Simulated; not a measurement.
Field gradients of Rb2LiGaF6 from run to run

Cell of run 1: an entry of the Crystallography Open Database (COD), taken as it stands.

```cif
data_Rb2LiGaF6
_symmetry_space_group_name_H-M 'R-3m:H'
_symmetry_Int_Tables_number 166
_cell_length_a 5.8630
_cell_length_b 5.8630
_cell_length_c 28.5630
_cell_angle_alpha 90.000
_cell_angle_beta 90.000
_cell_angle_gamma 120.000
loop_
_atom_site_label
_atom_site_type_symbol
_atom_site_symmetry_multiplicity
_atom_site_Wyckoff_symbol
_atom_site_fract_x
_atom_site_fract_y
_atom_site_fract_z
Rb1 Rb 6 c 0.0000 0.0000 0.1274
Rb3 Rb 6 c 0.0000 0.0000 0.2822
Li Li 6 c 0.0000 0.0000 0.4016
Ga7 Ga 3 a 0.0000 0.0000 0.0000
Ga8 Ga 3 b 0.0000 0.0000 0.5000
F9 F 18 h 0.1474 0.8526 0.4600
F15 F 18 h 0.1788 0.8212 0.6290
```

One atom of each set is listed; the run and its k-mesh use a cell of 20 atoms with edges of 10.10, 10.10, 10.10 Å.

Relaxed positions (PBE, cell held):

Rb1 (0.0000, 0.0000, 0.1276)
Rb3 (0.0000, 0.0000, 0.2833)
Li (0.0000, 0.0000, 0.4039)
Ga7 (0.0000, 0.0000, 0.0000)
Ga8 (0.0000, 0.0000, 0.5000)
F9 (0.1493, 0.8507, 0.4591)
F15 (0.1763, 0.8237, 0.6283)

All runs are DFT with the program (plane waves and PAW, scalar-relativistic unless spin–orbit coupling is named, Γ-centred meshes, Fermi–Dirac smearing where given) in this cell.

Run 1: PBE, atoms as given; 420 eV, 5×5×5 k-points, smearing 0.02 eV.
Run 2: PBE, atoms relaxed; 420 eV, 5×5×5 k-points, smearing 0.02 eV.
Run 3: r2SCAN, at the relaxed atoms; 500 eV, 5×5×5 k-points, smearing 0.02 eV.

```
run  Rb1 V_zz (η)  Ga7 V_zz (η)  Ga8 V_zz (η)  F9 V_zz (η)  F15 V_zz (η)
  1   0.87 (0.00)   0.88 (0.00)  -1.71 (0.00)  7.79 (0.21)   9.61 (0.01)
  2   0.73 (0.00)   0.79 (0.00)  -1.84 (0.00)  8.29 (0.20)  10.00 (0.01)
  3             ?             ?             ?            ?             ?
```

V_zz in 10²¹ V/m²; 5 of the 7 sets of like atoms are followed.

**Question.** Estimate the row of run 3.

**Answer.** Rb1: 0.75 (0.00); Ga7: 0.77 (0.00); Ga8: -1.79 (0.00); F9: 8.12 (0.21); F15: 9.82 (0.02). It lies nearest to run 2, from whose tensors on these sites it differs by 0.19 at most (largest principal value of the difference, on F15). Taken one at a time, the positions of the atoms (as given or relaxed) move the tensors on these sites by up to 0.50 (largest principal value of the change, on F9), the functional (r2SCAN with its higher cutoff) by 0.19 (F15).

Without spin–orbit coupling (the program notes it for Rb) the gradients can shift by some per cent, and by up to a factor of two, as the program warns. In runs 1, 3 the atoms aren't at the calculated equilibrium (largest force 0.63, 0.40 eV/Å).

Run times: 3 timed runs behind this (inputs of 20 atoms) took 43 s to 2.4 min of wall time each, on one thread of Arm Neoverse V2. Launch command: `dft run input.yaml --threads 1 --pin off --max-ram 3072MiB --backend cpu --events-out ev --progress --plain --runs-dir out`. The hosts were shared, and the program was a development build.
